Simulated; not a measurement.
## Rb3VS4: field gradients at two levels of theory

Cell: an entry of the Crystallography Open Database (COD), its atoms then relaxed with PBE in this cell.

Space group Pnma (No. 62); a = 9.3960, b = 10.8892, c = 9.3639 Å.

| site | Wyckoff | site symmetry | x | y | z |
| --- | --- | --- | --- | --- | --- |
| Rb1 | 8d | 1 | 0.9531 | 0.4575 | 0.2076 |
| Rb9 | 4c | .m. | 0.8528 | 0.7500 | 0.4111 |
| V | 4c | .m. | 0.2199 | 0.2500 | 0.0163 |
| S17 | 4c | .m. | 0.2055 | 0.2500 | 0.2457 |
| S21 | 4c | .m. | 0.9933 | 0.7500 | 0.0722 |
| S25 | 8d | 1 | 0.6699 | 0.5864 | 0.0502 |

One atom of each set is listed.

First run. Computed with an electronic-structure code: DFT, PBE, plane waves and PAW, scalar-relativistic, 420 eV cutoff, Γ-centred 3×3×3 k-points, Fermi–Dirac smearing 0.02 eV.

| site | V_zz (10²¹ V/m²) | η |
| --- | --- | --- |
| Rb1 | 2.81 | 0.55 |
| Rb9 | 4.39 | 0.41 |
| V | -0.65 | 0.35 |
| S17 | 1.57 | 0.50 |
| S21 | 1.10 | 0.39 |
| S25 | 0.77 | 0.28 |

Second run. The same atoms and settings, except that the functional is r2SCAN and the cutoff is 500 eV.

Q: What does the second run give?

A: 

```csv
site,V_zz,η,change of V_zz
Rb1,3.07,0.49,+0.26
Rb9,4.65,0.45,+0.26
V,-0.64,0.33,+0.01
S17,2.19,0.37,+0.62
S21,1.74,0.18,+0.64
S25,1.30,0.10,+0.53
```

The largest change of V_zz is on S21, from 1.10 to 1.74. In per cent, |V_zz| changes by +6 to +9 on Rb, -2 on V, +39 to +70 on S (all sites that start above 0.5). Where |V_zz| stays above 0.1, η moves most on S21, from 0.39 to 0.18.

Without spin–orbit coupling (the program notes it for Rb) the gradients can shift by some per cent, and by up to a factor of two, as the program warns.

Run times: of two timed runs behind this (inputs of 32 atoms), the shorter took 4.4 min of wall time and the longer 5.2 min, on one thread of Arm Neoverse V1. Launch command: `dft run input.yaml --threads 1 --pin off --max-ram 3072MiB --backend cpu --events-out ev --progress --plain --runs-dir out`. The hosts were shared with other jobs. The program was a development build.
